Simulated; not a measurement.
# Band structure of LaZn

```
La Zn
1.0
     3.75000    0.00000    0.00000
     0.00000    3.75000    0.00000
     0.00000    0.00000    3.75000
La Zn
1 1
Direct
  0.50000 0.50000 0.50000
  0.00000 0.00000 0.00000
```

Atoms are numbered in the order listed.

The cell is COD entry 9008827, as deposited and not checked against the literature; nothing was relaxed.

Method: DFT, PBE, all-electron LAPW, Dirac equation with spin-orbit coupling.

Numerical set-up: a Γ-centred 9×9×9 k mesh, Fermi–Dirac smearing of 0.05 eV, basis error target 1 meV/atom, no spin polarisation.

Points in fractions of the reciprocal vectors of this cell: Γ (0, 0, 0), X (0, 0.5, 0), M (0.5, 0.5, 0), R (0.5, 0.5, 0.5). The path joins them by straight lines in the order Γ–X–M–Γ–R–X–R–M; legs that retrace an earlier one aren't tabulated. Energies are in eV from the Fermi level.

Task: Is there a gap?

Result: none: bands cross the Fermi level, a metal.

Task: List the levels between -5 and 1.5 eV at the symmetry points.

Result: 
Γ: -0.40 (×4)
X: -3.32 (×2), -2.55 (×2), 0.10 (×2), 1.11 (×2), 1.20 (×2)
M: -4.22 (×2), 0.34 (×2), 0.38 (×2), 0.58 (×2)
R: -2.10 (×2), -2.10 (×4), -1.61 (×2)

Run time: the run behind this (2 atoms in its input) needed 1.9 min (wall time) on one thread (processor not recorded). The program was a development build.
